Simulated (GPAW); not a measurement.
Runs of GPAW 26.7.0 on GaN. It takes space group P6_3mc (No. 186, hexagonal). The conventional cell has a = 3.180 Å, b = 3.180 Å, c = 5.166 Å, α = 90.00°, β = 90.00°, γ = 120.00°. Ga (site symmetry 3m) has 4 N at 1.94 to 1.95 Å as nearest neighbours. Around N (site symmetry 3m) lie 4 Ga at 1.94 to 1.95 Å. 

```tsv
task	level	potentials or basis	cell	k mesh	cutoff (eV)	smearing	response ecut	maxiter	response k mesh	response bands	kernels	gap on the mesh (eV)	pressure (GPa)	relaxed volume (Å³/atom)	largest force (eV/Å)
dielectric tensor	LDA	the program's PAW data sets (release 1.2.1) made for this functional, pw	as given	8 × 8 × 4	600	fermi-dirac 0.001 eV	80 eV	150	17 × 17 × 9	48	["RPA", "LR0.2", "LR0.3"]	2.08	-	-	-
relaxation of cell and atoms	r2SCAN+D3(BJ)	GPAW PAW data sets (gpaw-data 1.2.1), pw	relaxed	7 × 7 × 4	800	fermi-dirac 0.05 eV	-	150	-	-	-	2.39	0.0	11.58	0.01
single point	TB-mBJ	GPAW PAW data sets for LDA (gpaw-data 1.2.1), pw	as given	7 × 7 × 4	800	fermi-dirac 0.05 eV	-	150	-	-	-	3.50	-	-	-
single point	LDA	the program's PAW data sets (release 1.2.1) made for this functional, pw	as given	8 × 8 × 4	600	fermi-dirac 0.05 eV	-	120	-	-	-	2.08	-2.7	-	0.17
band structure	PBE	PAW data sets generated in the run's folder for this functional, pw	as given	7 × 7 × 4	800	fermi-dirac 0.05 eV	-	150	-	-	-	2.08	15.3	-	0.18
band structure	PBEsol	PAW data sets generated in the run's folder for this functional, pw	as given	10 × 10 × 5	800	fermi-dirac 0.05 eV	-	150	-	-	-	2.03	9.3	-	0.18
relaxation of cell and atoms	OLYP	PAW data sets generated in the run's folder for this functional, pw	relaxed	7 × 7 × 4	800	fermi-dirac 0.05 eV	-	150	-	-	-	1.76	-0.1	(a)	-
dielectric tensor	PBE	GPAW PAW data sets (gpaw-data 1.2.1), pw	as given	8 × 8 × 4	600	fermi-dirac 0.001 eV	80 eV	150	17 × 17 × 9	48	["RPA", "ALDA", "Bootstrap"]	(b)	-	-	-
```

Alike in all rows: no spin polarisation.

Q: Estimate the missing entries.

A: (a) 12.20; (b) 2.05.

Caveats: the data sets keep Ga 3d, Li 1s and Be 1s frozen, and some such compounds lay over 1.5 % in volume off other programs (some runs); the long-wavelength limit can be off by a per cent or two (some runs); an odd mesh through Γ misses points on the zone boundary, where band edges often lie (some runs); the real-space grid changes only in steps as the cell moves (some runs); the PAW data sets were made with another functional, which shifts forces and pressure a little (some runs); a model potential gives levels but no total energy (some runs); the cutoff is short for stress and forces, so pressures can be off by a GPa or more (some runs).

A k mesh can miss the band edges, and the runs leave out spin-orbit coupling on Ga.

Timing: 8 timed runs behind this (inputs of 4 atoms) took 17 s to 13 min of wall time each (median 69 s), on one thread of various AMD EPYC, Arm Neoverse and Intel Xeon processors. Of these: LDA single point, 17 s; PBE band structure, 54 s; PBEsol band structure, 64 s; TB-mBJ single point, 65 s; OLYP cell relaxation, 73 s; r2SCAN+D3(BJ) cell relaxation, 6.4 min. The times give a sense of scale, and aren't a controlled comparison. The hosts were shared, so the times are rough.
